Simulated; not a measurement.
# La2SeO2: a short molecular-dynamics run

What does La2SeO2 do over 40 steps of 1 fs under a Langevin thermostat and barostat at 2000 K and 10 GPa? The cell is a database structure of 5 atoms, taken as it stands, without a relaxation.

All numbers below are computed with an electronic-structure code (DFT PBE, plane waves, PAW, scalar-relativistic, no spin polarisation).

### 1 The starting structure

The cell holds 5 atoms (La2O2Se): a = 4.092 Å, b = 4.092 Å, c = 7.163 Å, α = 90.00°, β = 90.00°, γ = 60.00°.

Structure file:

```xyz
5
Lattice="2.0461 3.5439 0.0000 -2.0461 3.5439 0.0000 0.0000 0.0000 7.1628" Properties=species:S:1:pos:R:3 pbc="T T T"
La   -0.0002    2.3627    2.0772
La    0.0002    4.7251    5.0856
O    -0.0002    2.3627    4.4409
O     0.0002    4.7251    2.7219
Se    0.0000    0.0000    0.0000
```

### 2 The run

The input, input.yaml:

```yaml
crystal:
  lattice:
    - [2.04608139, 3.54391693, 0.0]
    - [-2.046083, 3.54391786, 0.0]
    - [0.0, 0.0, 7.162798]
  atoms:
    - { symbol: La, position: [0.3333, 0.3334, 0.29] }
    - { symbol: La, position: [0.6667, 0.6666, 0.71] }
    - { symbol: O, position: [0.3333, 0.3334, 0.62] }
    - { symbol: O, position: [0.6667, 0.6666, 0.38] }
    - { symbol: Se, position: [0.0, 0.0, 0.0] }
kpoints:
  mp_grid: { grid: [4, 4, 2] }
magnetization:
  spin_polarized: false
scf:
  occupations: { method: fermi_dirac, width: 0.05 }
hamiltonian:
  pseudopotentials: { kind: paw }
  xc: pbe
basis:
  ecutwfc: 420
md:
  timestep: 1.0
  n_steps: 40
  ensemble: npt_langevin
  temperature: 2000.0
  initial_velocities: maxwell_boltzmann
  seed: 603325
  pressure: 10.0
```

Started as:

```console
$ dft run input.yaml --threads 2 --pin off --max-ram 2560MiB --backend cpu --events-out ev --progress --plain --runs-dir out
```

Output:

```text
Warning: md: disabling space-group detection — thermal motion breaks the input geometry's symmetry, so no spatial operation reduces the k-mesh or symmetrises the density; time reversal is kept, so that k and −k are solved as one point where they differ and the mesh holds both, and exact exchange and, on two spinor components, a DFT+U term hold to it where the run has them: on two components no moment then forms, and a state that bears one, which a typed moment (crystal.atoms[].spin; refused beside efield: under a hybrid functional) reaches, can lie lower, under hf by electronvolts; crystal.symmetry.detect: false (a key that needs symmetry detection or time reversal refuses this as the deck is read) with time_reversal: false beside it drops time reversal too
Warning: RAYON_NUM_THREADS=2 ignored (pool sized by the plan → 2); use --threads N
Engine: dft, aarch64-unknown-linux-gnu
Pseudopotentials: kind: paw
Pseudopotential: La, paw, valence charge 11, recommended cutoff 420 eV (normal), La.paw
Pseudopotential: O, paw, valence charge 6, recommended cutoff 420 eV (normal), O.paw
Pseudopotential: Se, paw, valence charge 16, recommended cutoff 420 eV (normal), Se.paw
Functional definition: PBE
  parameter kappa = 0.804
  parameter beta = 0.06672455060314922
  exchange = pbe_x(kappa = kappa, mu = beta*pi^2/3)
  correlation = pbe_c(beta = beta)
Crystal: 5 atoms, lattice volume = 103.877 Å³
Basis set: ecut = 420 eV (smoothed over ±3.0 %; plane waves to 437.0 eV, density to 1747.9 eV), 2095 PW (Γ), exchange–correlation on 60×60×100 points (8 copies of the dense FFT grid, shifted against one another)
Bands: 30, of which v1, the nominal top of the filled ones, is band 25 counted from 1 (24 counted from 0)
Symmetry: 1 space group operations
k-points: 20 of 32 (time reversal used)
Non-local potential: La, projectors of the file, l = 0: 3, l = 1: 2, l = 2: 2, l = 3: 3
Non-local potential: O, projectors of the file, l = 0: 2, l = 1: 2, l = 2: 1
Non-local potential: Se, projectors of the file, l = 0: 2, l = 1: 2, l = 2: 3, l = 3: 1
PAW form: soft (Blöchl's): semilocal exchange-correlation on the pseudo side does not see the compensation charge
PAW one-centre angular grid: La, 590 points (default); XC on 64 Gauss nodes
PAW one-centre angular grid: O, 110 points (default); XC on 64 Gauss nodes
PAW one-centre angular grid: Se, 590 points (default); XC on 64 Gauss nodes
Initial density: superposition of atomic densities (neutral atoms: chi_scale 0, normalization atom), corrected by the library's trained network
Initial wavefunctions: pseudopotential atomic-orbital guess
Functional: x = pbe(κ = 0.804, μ = 0.2195149727645171), c = pbe(β = 0.06672455060314922)
SCF iter   1: F=—  HF=-19114.653080 eV  |F-HF|=—  |Δ(HF+E_count)|=         —  Δρ=2.31e-3  dr2=2.37e-3  ethr=1.77e-3  ⟨swp⟩=6.2  Hψ=2703  notcnv=0
preconditioner: auto → Resta (q_TF=auto, 2.415 Å⁻¹)  ε∞=4.4  [insulator: Δε(μ)=2.401 eV  Ē_g=11.895 eV  σ=0.050 eV  W_gap=1.00  n_scr=22 (ndim 8)  ℏωp=21.9 eV  f_vac=0.022  D(μ)=0.00/eV (n_scr^D=0)  ε∞_Penn≈4.4]
SCF iter   2: F=—  HF=-19114.654046 eV  |F-HF|=—  |Δ(HF+E_count)|=   9.66e-4  Δρ=1.27e-3  dr2=6.09e-4  ethr=4.75e-6  ⟨swp⟩=2.1  Hψ=1286  notcnv=0
SCF iter   3: F=—  HF=-19114.655284 eV  |F-HF|=—  |Δ(HF+E_count)|=   1.24e-3  Δρ=3.49e-4  dr2=1.32e-4  ethr=1.22e-6  ⟨swp⟩=2.0  Hψ=1084  notcnv=0
SCF iter   4: F=—  HF=-19114.655333 eV  |F-HF|=—  |Δ(HF+E_count)|=   4.87e-5  Δρ=1.34e-4  dr2=2.27e-5  ethr=2.63e-7  ⟨swp⟩=2.0  Hψ=1084  notcnv=0
SCF iter   5: F=—  HF=-19114.655362 eV  |F-HF|=—  |Δ(HF+E_count)|=   2.86e-5  Δρ=1.03e-4  dr2=1.34e-5  ethr=4.54e-8  ⟨swp⟩=2.0  Hψ=1081  notcnv=0
SCF iter   6: F=—  HF=-19114.655367 eV  |F-HF|=—  |Δ(HF+E_count)|=   5.56e-6  Δρ=2.58e-5  dr2=8.63e-7  ethr=2.68e-8  ⟨swp⟩=2.0  Hψ=938  notcnv=0
SCF iter   7: F=—  HF=-19114.655369 eV  |F-HF|=—  |Δ(HF+E_count)|=   1.58e-6  Δρ=6.29e-6  dr2=5.65e-8  ethr=1.73e-9  ⟨swp⟩=2.0  Hψ=917  notcnv=0
SCF iter   8: F=-19114.655369 eV  HF=-19114.655369 eV  |F-HF|=1.67e-9  |Δ(HF+E_count)|=   7.42e-8  Δρ=1.60e-6  dr2=1.92e-9  ethr=1.00e-11  ⟨swp⟩=4.0  Hψ=2822  notcnv=0
SCF 1 converged in 8 iterations: F = -19114.655369 eV  dr2 = 1.92e-9
md step     0: t =     0.00 fs  T =  1600.0 K  F+E_penalty+E_count = -19114.65536880 eV  E_kin = 1.034080 eV  conserved = -19107.93803824 eV  P_inst = 2.2553 GPa  V = 103.8770 Å³  selection 1  (8 SCF iters)
Crystal: 5 atoms, lattice volume = 103.872 Å³
Initial density: handed on by an earlier stage of this run
Initial wavefunctions: those handed on with the density
iter 1 solved again at ethr=1.23e-6 eV; its pass at ethr=3.10e-3 eV (dr2=6.16e-4 eV) is discarded
SCF iter   1: F=—  HF=-19114.654786 eV  |F-HF|=—  |Δ(HF+E_count)|=         —  Δρ=1.12e-3  dr2=6.95e-4  ethr=1.23e-6  ⟨swp⟩=2.7  Hψ=4517  notcnv=0
preconditioner: auto → Resta (q_TF=auto, 2.415 Å⁻¹)  ε∞=4.4  [insulator: Δε(μ)=2.380 eV  Ē_g=11.889 eV  σ=0.050 eV  W_gap=1.00  n_scr=22 (ndim 8)  ℏωp=21.9 eV  f_vac=0.025  D(μ)=0.00/eV (n_scr^D=0)  ε∞_Penn≈4.4]
SCF iter   2: F=—  HF=-19114.654715 eV  |F-HF|=—  |Δ(HF+E_count)|=   7.09e-5  Δρ=5.92e-4  dr2=2.16e-4  ethr=1.23e-6  ⟨swp⟩=1.0  Hψ=600  notcnv=0
SCF iter   3: F=—  HF=-19114.654702 eV  |F-HF|=—  |Δ(HF+E_count)|=   1.31e-5  Δρ=1.00e-4  dr2=1.06e-5  ethr=4.33e-7  ⟨swp⟩=2.5  Hψ=1040  notcnv=0
SCF iter   4: F=—  HF=-19114.654714 eV  |F-HF|=—  |Δ(HF+E_count)|=   1.16e-5  Δρ=9.34e-5  dr2=8.04e-6  ethr=2.12e-8  ⟨swp⟩=2.0  Hψ=1091  notcnv=0
SCF iter   5: F=—  HF=-19114.654712 eV  |F-HF|=—  |Δ(HF+E_count)|=   1.83e-6  Δρ=1.48e-5  dr2=1.55e-7  ethr=1.61e-8  ⟨swp⟩=2.0  Hψ=922  notcnv=0
SCF iter   6: F=—  HF=-19114.654711 eV  |F-HF|=—  |Δ(HF+E_count)|=   7.21e-7  Δρ=4.00e-6  dr2=1.51e-8  ethr=3.11e-10  ⟨swp⟩=2.0  Hψ=974  notcnv=0
SCF iter   7: F=—  HF=-19114.654711 eV  |F-HF|=—  |Δ(HF+E_count)|=   1.39e-8  Δρ=2.42e-6  dr2=5.23e-9  ethr=1.00e-11  ⟨swp⟩=5.0  Hψ=2678  notcnv=0
SCF iter   8: F=-19114.654711 eV  HF=-19114.654711 eV  |F-HF|=2.18e-11  |Δ(HF+E_count)|=  4.47e-10  Δρ=9.02e-7  dr2=6.75e-10  ethr=1.00e-11  ⟨swp⟩=4.4  Hψ=2255  notcnv=0
SCF 2 converged in 8 iterations: F = -19114.654711 eV  dr2 = 6.75e-10
md step     1: t =     1.00 fs  T =  1712.9 K  F+E_penalty+E_count = -19114.65471143 eV  E_kin = 1.107060 eV  conserved = -19107.93804265 eV  P_inst = 2.3226 GPa  V = 103.8723 Å³  selection 1  (8 SCF iters)
Crystal: 5 atoms, lattice volume = 103.847 Å³
iter 1 solved again at ethr=1.25e-6 eV; its pass at ethr=3.10e-3 eV (dr2=6.24e-4 eV) is discarded
SCF iter   1: F=—  HF=-19114.649350 eV  |F-HF|=—  |Δ(HF+E_count)|=         —  Δρ=1.14e-3  dr2=7.12e-4  ethr=1.25e-6  ⟨swp⟩=2.8  Hψ=4564  notcnv=0
preconditioner: auto → Resta (q_TF=auto, 2.415 Å⁻¹)  ε∞=4.4  [insulator: Δε(μ)=2.368 eV  Ē_g=11.889 eV  σ=0.050 eV  W_gap=1.00  n_scr=22 (ndim 8)  ℏωp=21.9 eV  f_vac=0.025  D(μ)=0.00/eV (n_scr^D=0)  ε∞_Penn≈4.4]
SCF iter   2: F=—  HF=-19114.649281 eV  |F-HF|=—  |Δ(HF+E_count)|=   6.95e-5  Δρ=6.06e-4  dr2=2.25e-4  ethr=1.25e-6  ⟨swp⟩=1.0  Hψ=600  notcnv=0
SCF iter   3: F=—  HF=-19114.649267 eV  |F-HF|=—  |Δ(HF+E_count)|=   1.38e-5  Δρ=7.58e-5  dr2=6.74e-6  ethr=4.50e-7  ⟨swp⟩=2.7  Hψ=1033  notcnv=0
SCF iter   4: F=—  HF=-19114.649282 eV  |F-HF|=—  |Δ(HF+E_count)|=   1.57e-5  Δρ=7.79e-5  dr2=5.58e-6  ethr=1.35e-8  ⟨swp⟩=2.0  Hψ=1100  notcnv=0
SCF iter   5: F=—  HF=-19114.649280 eV  |F-HF|=—  |Δ(HF+E_count)|=   2.31e-6  Δρ=1.59e-5  dr2=1.87e-7  ethr=1.12e-8  ⟨swp⟩=2.0  Hψ=951  notcnv=0
SCF iter   6: F=—  HF=-19114.649281 eV  |F-HF|=—  |Δ(HF+E_count)|=   7.96e-7  Δρ=4.50e-6  dr2=1.86e-8  ethr=3.75e-10  ⟨swp⟩=2.0  Hψ=967  notcnv=0
SCF iter   7: F=-19114.649281 eV  HF=-19114.649281 eV  |F-HF|=1.33e-9  |Δ(HF+E_count)|=   1.62e-8  Δρ=1.38e-6  dr2=1.47e-9  ethr=1.00e-11  ⟨swp⟩=5.0  Hψ=2678  notcnv=0
SCF 3 converged in 7 iterations: F = -19114.649281 eV  dr2 = 1.47e-9
md step     2: t =     2.00 fs  T =  1794.2 K  F+E_penalty+E_count = -19114.64928091 eV  E_kin = 1.159616 eV  conserved = -19107.93805453 eV  P_inst = 2.4086 GPa  V = 103.8466 Å³  selection 1  (7 SCF iters)
[... from here on, the SCF cycles and remarks between the steps are left out ...]
md step     3: t =     3.00 fs  T =  1808.1 K  F+E_penalty+E_count = -19114.63938726 eV  E_kin = 1.168545 eV  conserved = -19107.93803158 eV  P_inst = 2.4706 GPa  V = 103.8268 Å³  selection 1  (7 SCF iters)
md step     4: t =     4.00 fs  T =  1755.3 K  F+E_penalty+E_count = -19114.62533308 eV  E_kin = 1.134455 eV  conserved = -19107.93801151 eV  P_inst = 2.5118 GPa  V = 103.8148 Å³  selection 1  (8 SCF iters)
md step     5: t =     5.00 fs  T =  1897.3 K  F+E_penalty+E_count = -19114.60662815 eV  E_kin = 1.226245 eV  conserved = -19107.93804650 eV  P_inst = 2.7517 GPa  V = 103.7578 Å³  selection 1  (6 SCF iters)
```

(Part 1 of 2 ends here.)

Timing: the run behind this (5 atoms in its input) needed 1.8 min (wall time) on 2 threads (processor not recorded). The program was a development build.
